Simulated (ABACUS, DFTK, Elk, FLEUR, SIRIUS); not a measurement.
## Equation of state of Nb under PBEsol

It takes space group Im-3m (No. 229, cubic). The conventional cell has a = 3.328 Å, b = 3.328 Å, c = 3.328 Å, α = 90.00°, β = 90.00°, γ = 90.00°. Around Nb (site symmetry m-3m) lie 8 Nb at 2.88 Å.

The cell was scaled at fixed shape and fractions and run with SIRIUS, PseudoDojo 0.4.1 PBEsol standard (scalar relativistic), cutoff 1127 eV; PBEsol, k mesh 11 × 11 × 11 on the cell of 1 atom, fermi-dirac occupations of 0.05 eV, no spin polarisation, no spin-orbit coupling. Energies are those that the program minimises, any entropy of the smearing included. For a metal such a mesh isn't converged to the digits shown.

```tsv
V (Å³/atom)	energy over the lowest row (meV/atom)
17.3224	2.45
17.6910	0.00
18.0595	6.06
18.4281	?
18.7967	41.01
19.1652	68.61
19.5338	102.13
```

Fit the third-order Birch-Murnaghan form, give V0, B0 and B′, and predict the energy left open.

With y = (V0/V)^(2/3), E = E0 + (9 V0 B0/16) [(y - 1)³ B′ + (y - 1)² (6 - 4y)]. Least squares through the rows shown give V0 = 17.6083 Å³/atom, E0 = -0.23 meV, B0 = 181.2 GPa (1 eV/Å³ = 160.218 GPa) and B′ = 3.32, with a largest miss of 0.02 meV. At V = 18.4281 the form with these constants gives 19.98 meV; the run gave 19.95 meV an atom. Other set-ups at this level, from all their volumes (Å³/atom, GPa): ABACUS, PseudoDojo NC SR 0.4.1 PBEsol standard, plane waves: V0 17.608, B0 181.2; DFTK, PseudoDojo SR PBEsol 0.4.1 standard (PBEsol): V0 17.609, B0 181.2; Elk, all-electron APW+lo, large basis: V0 17.594, B0 181.4; FLEUR, all-electron, FLAPW: V0 17.592, B0 181.2. Measured volume: 17.9 Å³/atom (arxiv:1906.07796), so the fit lies -1.6 % from it. Measured modulus: 169 GPa (arxiv:1910.08312), so the fit lies +7.2 % from it. The runs are for a static lattice.

Wall time: PBEsol single point in Elk, 74 s on 4 threads. Time covers all that its run computed. The hosts were shared, so times are rough.
